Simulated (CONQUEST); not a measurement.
The system is PbS.

```
Pb S
1.0
     4.15991    0.00000    0.00000
     0.00000    4.27932    0.00000
     0.00000    0.00000   11.98259
Pb S
4 4
Direct
  0.00000 0.25000 0.13056
  0.50000 0.25000 0.63056
  0.00000 0.75000 0.86944
  0.50000 0.75000 0.36944
  0.00000 0.25000 0.35480
  0.50000 0.25000 0.85480
  0.00000 0.75000 0.64520
  0.50000 0.75000 0.14520
```

Measurements of this composition are mostly on another form, of space group No. 225.

- Program: CONQUEST 1.3
- Task: single point
- Functional: PBE
- Potentials or basis: PseudoDojo NC PBE, DZP, grid cutoff 120 Ha
- k mesh: 7 × 6 × 3
- Occupations: fermi-dirac, width 0.05 eV
- Spin: no spin polarisation

On this cell: pressure 2.0 GPa; largest force 0.263 eV/Å; band gap on the k mesh 1.19 eV.

The same run follows on a disturbed copy (atoms moved at random, drawn with an rms of 0.05 Å):

```xyz
8
Lattice="4.1599 0.0000 0.0000 0.0000 4.2793 0.0000 0.0000 0.0000 11.9826" Properties=species:S:1:pos:R:3 pbc="T T T"
Pb    0.0317    1.0638    1.5255
Pb    2.1117    1.0638    7.5168
Pb    2.0495    3.2216    4.4220
Pb    4.1294    3.2216   10.4133
S     0.0610    1.0576    4.1918
S     2.1410    1.0576   10.1831
S     2.0514    3.2188    1.7384
S     4.1313    3.2188    7.7297
```

Q: What changes?

A: The energy moves by +5.4 meV/atom; pressure 2.1 GPa; largest force 0.439 eV/Å; band gap on the k mesh 1.12 eV.

Forces on the atoms (eV/Å):
```
Pb  -0.062  0.026 -0.255
Pb  -0.062  0.026 -0.255
Pb   0.090 -0.031  0.164
Pb   0.090 -0.031  0.164
S   -0.177  0.043  0.399
S   -0.177  0.043  0.399
S    0.159 -0.041 -0.315
S    0.159 -0.041 -0.315
```

Stress tensor (GPa, compression positive):
```
 1.59 -0.05 -0.11
-0.05  1.72  0.07
-0.11  0.07  3.06
```

Caveats: spin-orbit coupling is left out, which as a rule narrows the gap of such compounds by several tenths of an eV; an odd mesh through Γ misses points on the zone boundary, where band edges often lie; the basis of atomic orbitals isn't converged, which shifts pressures, moduli and gaps; this functional lacks dispersion, which binds the layers, so the pressure and a relaxed spacing across them are unreliable (some runs).

Timing: of two timed runs behind this (PBE single point), the shorter needed 74 s of wall time and the longer 76 s, on one thread of Intel Xeon Platinum 8375C (Ice Lake). Launch command: `Conquest`. The hosts were shared, so the times are rough.
